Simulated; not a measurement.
## LuAs under changes of volume

One of the cells (22.863 Å³/atom); the others are scaled copies at fixed shape and fractional positions:

```
Lu As
1.0
     0.00000    2.83819    2.83819
     2.83819    0.00000    2.83819
     2.83819    2.83819    0.00000
Lu As
1 1
Direct
  0.50000 0.50000 0.50000
  0.00000 0.00000 0.00000
```

The cell is a database's computed one.

```yaml
Program: an electronic-structure code
Functional: PBEsol
Potentials_or_basis: built-in PAW
Cutoff: "420 eV (not typed: the program's choice for these potentials)"
k_mesh: 8 × 8 × 8
Occupations: fermi-dirac, width 0.05 eV
Spin: no spin polarisation
```

| volume (Å³/atom) | energy over the lowest point (meV/atom) | pressure (GPa) |
| --- | --- | --- |
| 21.491 | 4.27 | 2.5 |
| 21.948 | 0.00 | 0.5 |
| 22.405 | 1.02 | -1.2 |
| 22.863 | 6.82 | -2.8 |
| 23.320 | 16.93 | -4.2 |
| 23.777 | 30.94 | -5.5 |
| 24.234 | ? | ? |

What does the run at 24.234 Å³/atom give?

Energy over the lowest point 48.43 meV/atom; pressure -6.7 GPa.

Worked out: A Birch-Murnaghan fit of order 3 (a polynomial in V^(-2/3)) to the other rows has its minimum at 22.08 Å³/atom with B0 = V·E''(V) = 87 GPa and B' = 3.9. It gives 48.48 meV/atom at 24.234 Å³/atom, against the run's 48.43, and -dE/dV = -6.7 GPa, against -6.7.

Energies are extrapolated to zero smearing.

Caveats: the PAW data sets come from PBE, with cores solved anew for the run's functional, which leaves a small shift of forces and pressure.

Time and hardware: 7 timed runs behind this (PBEsol single point; inputs of 2 atoms) took 1.1 to 1.6 s of wall time each (median 1.4 s), on 2 threads of Intel Xeon Platinum 8375C (Ice Lake). Launch command: `dft run input.yaml --threads 2 --pin off --max-ram 5632MiB --backend cpu --events-out ev --progress --plain --runs-dir out`. The hosts were shared, and the program was a development build.
